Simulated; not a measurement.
An input and the part of its output that reports the observables at the nuclei.

The start is an entry of the Crystallography Open Database (COD).

```yaml
crystal:
  lattice:
    - [5.825, 0.0, 0.0]
    - [0.0, 7.024, 0.0]
    - [0.0, 0.0, 4.851]
  atoms:
    - { symbol: Tl, position: [0.3694, 0.25, 0.0399] }
    - { symbol: Tl, position: [0.1306, 0.75, 0.5399] }
    - { symbol: Tl, position: [0.8694, 0.25, 0.4601] }
    - { symbol: Tl, position: [0.6306, 0.75, 0.9601] }
    - { symbol: F, position: [0.538, 0.25, 0.624] }
    - { symbol: F, position: [0.962, 0.75, 0.124] }
    - { symbol: F, position: [0.038, 0.25, 0.876] }
    - { symbol: F, position: [0.462, 0.75, 0.376] }
    - { symbol: F, position: [0.169, 0.074, 0.337] }
    - { symbol: F, position: [0.331, 0.926, 0.837] }
    - { symbol: F, position: [0.669, 0.426, 0.163] }
    - { symbol: F, position: [0.831, 0.574, 0.663] }
    - { symbol: F, position: [0.831, 0.926, 0.663] }
    - { symbol: F, position: [0.669, 0.074, 0.163] }
    - { symbol: F, position: [0.331, 0.574, 0.837] }
    - { symbol: F, position: [0.169, 0.426, 0.337] }
kpoints:
  mp_grid: { grid: [4, 3, 4] }
scf:
  occupations: { method: fermi_dirac, width: 0.02 }
hamiltonian:
  xc: pbe
  pseudopotentials: { kind: paw }
output:
  forces: true
  stress: true
  populations: true
  efg: { contact_densities: true }
relax:
  f_tol: 0.02
  max_steps: 60
```

```sh
dft run input.yaml --threads 1 --pin off --max-ram 2560MiB --backend cpu --events-out ev --progress --plain --runs-dir out
```

The run relaxes the ions first, and the block belongs to the relaxed positions.

Of the output, the block on the nuclei alone is shown; the set-up, the SCF iterations, energies, forces and stress are cut. One atom of each set with nearly equal values is shown.

```
--- PAW observables at the nuclei: V_zz in 10²¹ V/m², potentials from the cell's mean, atoms counted from 1 ---
  atom   1  Tl V_zz =   -14.174505   η = 0.0795   by run symmetry: allowed
            electrostatic potential = -17131.648477 V   contact ρ = 15282479.556186 e/Å³
  atom   5  F  V_zz =   +14.417932   η = 0.6236   by run symmetry: allowed
            electrostatic potential = -741.494255 V   contact ρ = 3128.962296 e/Å³
  atom   9  F  V_zz =   -11.573569   η = 0.1052   by run symmetry: allowed
            electrostatic potential = -741.335829 V   contact ρ = 3129.105823 e/Å³
```

The relaxation (5 steps) took 32 s of wall time (32 s of CPU time) and 0.64 GiB at its peak, on 1 thread of AMD EPYC 9R45 96-Core Processor (Zen 5) (x86_64; 48 cores open to the job, memory cap 2.5 GiB, no GPU), a shared host with a load of 0.7 a core.

At this cell the PBE pressure is 7 GPa, so with PBE the cell would grow if it were relaxed. Spin–orbit coupling is left out, which by the program's warning shifts gradients at and beside heavy atoms such as Tl by some per cent, and by up to a factor of two.
